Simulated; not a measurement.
**Energy ranking of RhSe2 structures**

All numbers below come from DFT PBE, scalar-relativistic, plane waves, PAW. All cells share a 420 eV cutoff and Γ-centred k meshes spaced at most 0.3 Å⁻¹ (0.19 for metals, 2π included).

All energies are static (0 K, no zero-point motion). Larger cells and other orderings weren't all tried, so the list isn't exhaustive. For metals, differences of a few meV/atom aren't resolved. No run is spin-polarised.

| # | started from | space group | atoms | V (Å³/atom) | ΔE (meV/atom) | gap on mesh (eV) |
| --- | --- | --- | --- | --- | --- | --- |
| 1 | database cell | Pnma (No. 62) | 24 | 20.0 | 0 | 0.00 |
| 2 | database cell | Pa-3 (No. 205) | 12 | 18.7 | 39 | 0.00 |

The lowest structure: Space group Pnma (No. 62), orthorhombic, a = 21.095 Å, b = 3.777 Å, c = 6.022 Å. Rh on Wyckoff site c (4 atoms of the primitive cell) is coordinated by 6 Se at 2.48–2.53 Å; Rh on Wyckoff site c (4 atoms of the primitive cell) has 6 Se at 2.45–2.52 Å; Se on Wyckoff site c (4 atoms of the primitive cell) is coordinated by 3 Rh at 2.48–2.52 Å and 1 Se at 2.56 Å; Se on Wyckoff site c (4 atoms of the primitive cell) has 3 Rh at 2.45–2.49 Å and 1 Se at 2.56 Å; Se on Wyckoff site c (4 atoms of the primitive cell) is coordinated by 3 Rh at 2.48–2.52 Å. Its energy against the elements is -0.44 eV/atom. Energies over the elements count from the lowest elemental structures computed at the same level, with no empirical corrections.

```
Rh Se
1.0
    21.09480    0.00000    0.00000
     0.00000    3.77720    0.00000
     0.00000    0.00000    6.02178
Rh Se
8 16
Direct
  0.57506 0.25000 0.08338
  0.07506 0.25000 0.41662
  0.42494 0.75000 0.91662
  0.92494 0.75000 0.58338
  0.80629 0.25000 0.06993
  0.30629 0.25000 0.43007
  0.19371 0.75000 0.93007
  0.69371 0.75000 0.56993
  0.86031 0.25000 0.44368
  0.36031 0.25000 0.05632
  0.13969 0.75000 0.55632
  0.63969 0.75000 0.94368
  0.73791 0.75000 0.19394
  0.23791 0.75000 0.30606
  0.26209 0.25000 0.80606
  0.76209 0.25000 0.69394
  0.87939 0.75000 0.96349
  0.37939 0.75000 0.53651
  0.12061 0.25000 0.03651
  0.62061 0.25000 0.46349
  0.50562 0.75000 0.22338
  0.00562 0.75000 0.27662
  0.49439 0.25000 0.77662
  0.99438 0.25000 0.72338
```

The second: Space group Pa-3 (No. 205), cubic, a = 6.082 Å. Rh has 6 Se at 2.53 Å; around Se lie 3 Rh at 2.53 Å and 1 Se at 2.59 Å.

(1) At what pressure would number 2, the only denser structure, take over if both were incompressible?

Results:

(1) ΔE/ΔV is 39 meV/atom over 19.99 − 18.75 Å³/atom, about 5 GPa. This crude estimate ignores compression.

Timing: 6 of the runs behind this took 2.7 s to 7.9 min of wall time each (median 52 s), on 1 to 8 threads of Arm Neoverse V2 (where recorded). Launch command of the longest: `dft run input.yaml --threads 8 --pin off --max-ram 20480MiB --backend cpu --events-out ev --progress --plain --runs-dir out`. Some hosts were shared, and the program was a development build.
